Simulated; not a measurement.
An input for the program (SiO2):

Contents of input.yaml:

```yaml
crystal:
  lattice:
    - [-2.4772904627, 2.4772904627, 3.6556712422]
    - [2.4772904627, -2.4772904627, 3.6556712422]
    - [2.4772904627, 2.4772904627, -3.6556712422]
  atoms:
    - { symbol: Si, position: [0.75, 0.25, 0.5] }
    - { symbol: Si, position: [0.0, 0.0, 0.0] }
    - { symbol: O, position: [0.875, 0.02821387, 0.65321387] }
    - { symbol: O, position: [0.77821387, 0.125, 0.15321387] }
    - { symbol: O, position: [0.97178613, 0.625, 0.84678613] }
    - { symbol: O, position: [0.375, 0.22178613, 0.34678613] }
kpoints:
  mp_grid: { grid: [8, 8, 8] }
scf:
  occupations: { method: fixed }
hamiltonian:
  xc: pbe
  pseudopotentials: { kind: all_electron, datasets: crystal }
output: {}
dielectric: {}
```

Potentials or basis: all-electron PAW datasets made for the crystal.

Run with:

```bash
$ dft run input.yaml --threads 4 --pin off --max-ram 12288MiB --backend cpu --events-out ev --progress --plain --runs-dir out
```

Question: How does this run end?

Answer: The run stopped without a result. It printed:

Output:

```text
[... 14 lines left out ...]
Error: memory limit exceeded: the `dfpt response` phase of `zone-centre response` needs 16.72 GiB against the run's memory maximum of 12.00 GiB; largest carriers: responses in the atomic spheres 14.07 GiB, field gradient transients 0.75 GiB, field vectors 0.60 GiB, ion tables 0.43 GiB, unmodelled-tail allowance 0.36 GiB; this run sums exchange and correlation at basis.xc_grid: 2, the cube of that many points for each of the dense grid. On files that bring a core charge, response scratch and ion tables hold fields on all of them; on others response scratch grows little with them; f_xc linearisation point stands on all of them where there is room: a lower basis.xc_grid, in every deck of a series, takes less, down to 1, the dense grid itself (not on a resume, whose deck is fixed; beside a core charge retained responses take more at 1), and moves the response's figures (dielectric, § Limitat
```

The run behind this (6 atoms in its input) lasted 1.6 s of wall time on 4 threads of Arm Neoverse V1. The host was shared, so the time is rough. The program was a development build.
